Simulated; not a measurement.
# Ga vacancy in EuGa2, calculated

Computed with a plane-wave PAW code (scalar-relativistic, PAW set soft_2): PBEsol, collinear spin, 420 eV cutoff, k-mesh 3×3×3.

The relaxed host crystal (no gap at this level of theory):

```
Eu Ga
1.0
    -2.25062    3.68886    3.78859
     2.25062   -3.68886    3.78859
     2.25062    3.68886   -3.78859
Eu Ga
2 4
Cartesian
  0.0000 1.8444 0.3280
  2.2506 1.8444 3.4606
  2.2506 -0.4334 1.2267
  0.0000 0.4334 5.0153
  0.0000 4.1222 2.5619
  2.2506 3.2555 -1.2267
```

Supercell of 24 atoms, rows of the matrix [[-1,1,0],[1,1,2],[1,0,-1]] times the cell vectors; Ga vacancy at (0.103, 0.662, 0.441) in fractions of the cell above. Atoms are relaxed at the host's cell, from a start shaken by 0.03 Å near the defect.

Q: How does the lattice relax around the defect?

A: Distances from the empty Ga site (Å), by shell of the perfect crystal:

```
shell      perfect crystal    relaxed, charge 0
 3 Ga                 2.61                 2.56
 1 Ga                 2.82                 3.12
 2 Eu                 3.08                 2.91
 2 Eu  3.20 (3.19 to 3.22)  3.16 (3.10 to 3.22)
```

```json
{"charge": "0", "moment of the cell (μB)": "56.19", "gap of the cell on the mesh (eV)": "0.00"}
```

At charge 0 the unpaired electrons sit on atoms with moments (μB): 8 Eu of 6.69 to 6.75.

Formation energy of the neutral defect: 1.65 eV, taking atoms from and to the elements' standard states (no corrections for gases), so it belongs to those chemical potentials alone.

Relaxed cell at charge 0:

```
EuGa2 V_Ga charge 0
1.0
     4.5012   -7.3777    0.0000
     4.5012    7.3777    0.0000
    -4.5012    0.0000    7.5772
Eu Ga
8 15
Direct
  0.8956 0.1445 0.0411
  0.6461 0.3974 0.5432
  0.3973 0.6463 0.0412
  0.1492 0.9016 0.5504
  0.3476 0.5939 0.4410
  0.1163 0.8765 0.9658
  0.8596 0.1018 0.4609
  0.5899 0.3502 0.9660
  0.1102 0.5507 0.6597
  0.8646 0.8033 0.1675
  0.6095 0.0502 0.6598
  0.3024 0.3600 0.6600
  0.0442 0.6137 0.1576
  0.8006 0.8582 0.6600
  0.5746 0.0933 0.1676
  0.8829 0.4481 0.3356
  0.6397 0.6978 0.8370
  0.3878 0.9529 0.3356
  0.1408 0.2029 0.8427
  0.9490 0.3905 0.8386
  0.6884 0.6332 0.3348
  0.4466 0.8883 0.8344
  0.2017 0.1465 0.3345
```

Caveats: 4f shell without a U, which puts 4f levels too near the Fermi level; open f or d shells may hold a state above the lowest; small supercell, so energies and levels can be off by tenths of an eV; one random start near the defect, so other minima are possible.

Wall-clock times, where recorded: PBEsol single point (24 atoms), 65 s; PBEsol cell relaxation (6 atoms), 2.4 min; PBEsol relaxation (23 atoms), 17 min. They ran on 8 threads of Arm Neoverse V1. Launch command: `dft run input.yaml --threads 8 --pin off --max-ram 14336MiB --backend cpu --events-out ev --progress --plain --runs-dir out`. This isn't a like-for-like benchmark. The machines were shared with other jobs. The program was a development build.
